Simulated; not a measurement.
Method: DFT PBE, scalar-relativistic, plane waves, PAW. Settings: cutoff 420 eV, Γ-centred meshes spaced at most about 0.3 Å⁻¹, and about 0.25 Å⁻¹ or finer for metals (2π included), Gaussian smearing. No spin polarisation in the final relaxations.

These are static total energies at zero pressure. Lower structures may exist.

**Question.** Order these relaxed structures of GaS by energy, lowest first, with the energy over the lowest of them.
A.

```cif
data_structure
_symmetry_space_group_name_H-M 'P6_3/mmc'
_symmetry_Int_Tables_number 194
_cell_length_a 3.6300
_cell_length_b 3.6300
_cell_length_c 17.7755
_cell_angle_alpha 90.000
_cell_angle_beta 90.000
_cell_angle_gamma 120.000
_cell_volume 202.85
loop_
_atom_site_label
_atom_site_type_symbol
_atom_site_symmetry_multiplicity
_atom_site_Wyckoff_symbol
_atom_site_fract_x
_atom_site_fract_y
_atom_site_fract_z
_atom_site_occupancy
Ga1 Ga 4 f 0.33333 0.66667 0.18048 1
S1 S 4 f 0.33333 0.66667 0.61957 1
```

B.

```cif
data_structure
_symmetry_space_group_name_H-M 'Cmcm'
_symmetry_Int_Tables_number 63
_cell_length_a 3.6311
_cell_length_b 13.0599
_cell_length_c 3.6525
_cell_angle_alpha 90.000
_cell_angle_beta 90.000
_cell_angle_gamma 90.000
_cell_volume 173.20
loop_
_atom_site_label
_atom_site_type_symbol
_atom_site_symmetry_multiplicity
_atom_site_Wyckoff_symbol
_atom_site_fract_x
_atom_site_fract_y
_atom_site_fract_z
_atom_site_occupancy
Ga1 Ga 4 c 0.50000 0.83841 0.75000 1
S1 S 4 c 0.50000 0.64240 0.75000 1
```

**Answer.** A (0 meV/atom), B (318 meV/atom). Forms: A P6_3/mmc; B Cmcm. Counting S atoms around Ga (those within 1.25 times the shortest such distance or 1.15 times the sum of covalent radii, 1.27 where that leaves under three): A has Ga 3; B has Ga 5.

Weakly bound directions are ill-defined at this level, which has no dispersion term (P6_3/mmc, Cmcm), and this can change margins and order among such cells. The P6_3/mmc cell at 25.4 Å³/atom was relaxed from a cell as deposited in COD. Cells relaxed within their symmetry can be saddle points. Some structure types and database cells were kept out of the candidates from the start, so a known form may be missing.

Of two of the runs behind this (PBE cell relaxation; inputs of 4 to 8 atoms), the shorter needed 72 s of wall time and the longer 6.1 min, on one thread of Intel Xeon Platinum 8259CL (Skylake/Cascade Lake). Launch command: `dft run input.yaml --threads 1 --pin off --max-ram 2560MiB --backend cpu --events-out ev --progress --plain --runs-dir out`. The hosts were shared with other jobs. The program was a development build.
